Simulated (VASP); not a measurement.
Runs of VASP 6.6.1 on InP. Symmetry: P6_3mc, No. 186, hexagonal system. The conventional cell has a = 4.168 Å, b = 4.168 Å, c = 6.840 Å, α = 90.00°, β = 90.00°, γ = 120.00°. In (site symmetry 3m) is surrounded by 4 P at 2.55 to 2.56 Å. P (site symmetry 3m) has 4 In at 2.55 to 2.56 Å as nearest neighbours. Measurements of this composition are mostly on another form, of space group No. 216.

```csv
task,level,potentials or basis,cell,k mesh,cutoff (eV),mesh quality,gap on the mesh (eV),pressure (GPa),relaxed volume (Å³/atom)
relaxation of cell and atoms,LDA,"VASP PAW LDA potentials, release 64 (In_d, P)",relaxed,12 × 12 × 6,600,not flagged,(a),0.0,24.73
relaxation of cell and atoms,PBEsol,"VASP PAW PBE potentials, release 64 (In_d, P)",relaxed,6 × 6 × 2,600,coarse,0.64,0.0,25.36
relaxation of cell and atoms,PBE,"VASP PAW PBE potentials, release 64 (In_d, P)",relaxed,12 × 12 × 6,600,not flagged,0.50,0.0,26.44
single point,PBEsol,"VASP PAW PBE potentials, release 64 (In_d, P)",as given,12 × 12 × 6,520,not flagged,0.56,-0.9,-
relaxation of cell and atoms,PBEsol,"VASP PAW PBE potentials, release 64 (In_d, P)",relaxed,12 × 12 × 6,600,not flagged,0.63,0.0,25.39
relaxation of cell and atoms,RPBE,"VASP PAW PBE potentials, release 64 (In_d, P)",relaxed,12 × 12 × 6,600,not flagged,(b),0.0,27.21
relaxation of cell and atoms,PBEsol,"VASP PAW PBE potentials, release 64 (In_d, P)",relaxed,12 × 12 × 6,300,not flagged,0.66,0.0,25.25
relaxation of cell and atoms,PBEsol,"VASP PAW PBE potentials, release 64 (In, P)",relaxed,12 × 12 × 6,580,not flagged,0.55,0.0,26.07
```

Alike in all rows: no spin polarisation; smearing gaussian 0.02 eV.

Question: Estimate the missing entries.

Answer: (a) 0.67; (b) 0.47.

Caveats: some runs use coarse meshes; spin-orbit coupling is left out, which moves the levels of the heavy elements; the PAW data sets were made with another functional, which shifts forces and pressure a little (some runs); the cutoff is under 1.25 times the usual one of these potentials, so pressure, stress and relaxed cells hold a basis-set (Pulay) error (some runs).

A k mesh can miss the band edges, and the runs leave out spin-orbit coupling on In.

The runs don't all hold the same shells in valence.

Wall time of the runs with 4 atoms in the input: PBEsol single point, 69 s; PBEsol cell relaxation (4 runs), 52 s to 3.7 min each; PBE cell relaxation, 3.8 min; RPBE cell relaxation, 5.6 min; LDA cell relaxation, 6.5 min. They ran on one MPI rank of Intel Xeon 6975P-C (Granite Rapids). Launch command: `mpirun -np 1 vasp_std > vasp.out`. The times give a sense of scale, and aren't a controlled comparison. The hosts were shared with other jobs.
